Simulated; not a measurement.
**DFT+U series on GdFeC2 (Amm2)**

The geometry is a structure from the Materials Project, held fixed and not relaxed.

Functional, mesh and filling: PBEsol, 9×9×9 k mesh, Fermi–Dirac smearing of 0.05 eV. PAW means the program on its default frozen-core files; LAPW is all-electron LAPW. Site moments are integrated in spheres about the atoms, whose radii differ between the methods.

Input of the first run:

```yaml
crystal:
  lattice:
    - [3.69569261, 0.0, 0.0]
    - [0.0, 2.27622308, 2.99267128]
    - [0.0, -2.27622308, 2.99267128]
  atoms:
    - { symbol: Gd, position: [0.0, 0.9937042, 0.9937042], spin: 7.0 }
    - { symbol: Fe, position: [0.5, 0.39068256, 0.39068256], spin: -3.0 }
    - { symbol: C, position: [0.5, 0.546202, 0.85440875] }
    - { symbol: C, position: [0.5, 0.85440875, 0.546202] }
magnetization:
  spin_polarized: true
kpoints:
  mp_grid: { grid: [9, 9, 9] }
scf:
  occupations: { method: fermi_dirac, width: 0.05 }
hamiltonian:
  xc: pbesol
  pseudopotentials: { kind: paw }
output:
  forces: true
  stress: true
  eigenvalues: true
  hubbard: { sites: [{ species: Gd, l: f }, { species: Fe, l: d }] }
  populations: true
```

Command: `dft run input.yaml --threads 2 --pin off --max-ram 6144MiB --backend cpu --events-out ev --progress --plain --runs-dir out`

The input for «U = 3 eV on Gd f» by LAPW differs from it in these lines, output keys apart:

```diff
-  pseudopotentials: { kind: paw }
+  pseudopotentials: { kind: all_electron, lapw: { basis_error: 0.001 } }
+  hubbard: { sites: [{ species: Gd, l: f, u_eff: 3 }] }
```

U is Dudarev's effective value on Löwdin-orthogonalised free-atom orbitals with fully localised double counting, unless a row says otherwise (a row with U and J takes Liechtenstein's form); the search for lower states is left at its default. Gaps are Kohn–Sham gaps on the k mesh over both spins.

```csv
run,largest site moment PAW (μB),largest site moment LAPW (μB),gap PAW (eV),gap LAPW (eV),Gd f electrons PAW,electrons LAPW,P PAW (GPa),P LAPW (GPa)
no U,6.87,6.80,metal,metal,7.14,7.12,-7.1,-7.1
U = 1 eV on Gd f,6.91,6.84,metal,metal,7.09,7.09,-6.9,-6.9
U = 3 eV on Gd f,6.96,6.89,metal,metal,7.06,7.06,-6.5,-6.5
U = 5 eV on Gd f,6.98,–,metal,–,7.04,–,-6.1,–
```

The PAW files were made with PBE; the program remakes their cores once for the run's functional and then keeps them frozen. Spin–orbit coupling is left out although heavy atoms are present. With open f shells a run can end in a state that isn't the lowest. None of this fixes the real material's magnetic order: only patterns that fit the cell were computed, without spin fluctuations and on one mesh and smearing, with a functional that can overstate moments.

Time and hardware: 7 timed runs behind this (inputs of 4 atoms) took 40 s to 10 min of wall time each (median 62 s), on 2 threads of Arm Neoverse V2. The hosts were shared, and the program was a development build.
